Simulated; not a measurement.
Starting structure of a cell relaxation (symmetry kept):

```
Sb Bi Pd
1.0
     4.19009    0.00000    0.00000
    -2.09504    3.62872    0.00000
     0.00000    0.00000    5.69250
Sb Bi Pd
1 1 2
Direct
  0.66667 0.33333 0.00000
  0.00000 0.00000 0.50000
  0.33333 0.66667 0.75651
  0.33333 0.66667 0.24349
```

The calculation used an electronic-structure code, DFT PBE, scalar-relativistic, plane waves, PAW.

Plane waves to 420 eV, a k mesh through Γ of 12×12×8 on the computed 4-atom cell and Gaussian smearing (0.10 eV); no spin polarisation.

Q: What does it relax to?

A: The volume increases by 0.59 Å³/atom to 22.23 Å³/atom, and the energy falls by 4.9 meV/atom. Final structure:
```cif
data_structure
_symmetry_space_group_name_H-M 'P-6m2'
_symmetry_Int_Tables_number 187
_cell_length_a 4.2207
_cell_length_b 4.2207
_cell_length_c 5.7633
_cell_angle_alpha 90.000
_cell_angle_beta 90.000
_cell_angle_gamma 120.000
_cell_volume 88.92
loop_
_atom_site_label
_atom_site_type_symbol
_atom_site_symmetry_multiplicity
_atom_site_Wyckoff_symbol
_atom_site_fract_x
_atom_site_fract_y
_atom_site_fract_z
_atom_site_occupancy
Sb1 Sb 1 e 0.66667 0.33333 0.00000 1
Bi1 Bi 1 b 0.00000 0.00000 0.50000 1
Pd1 Pd 2 h 0.33333 0.66667 0.75728 1
```

Spin–orbit coupling is left out, which can shift energies with elements as heavy as these.

Cost: 1 run of about 3 core-minutes, on Arm Neoverse V1 (shared hosts).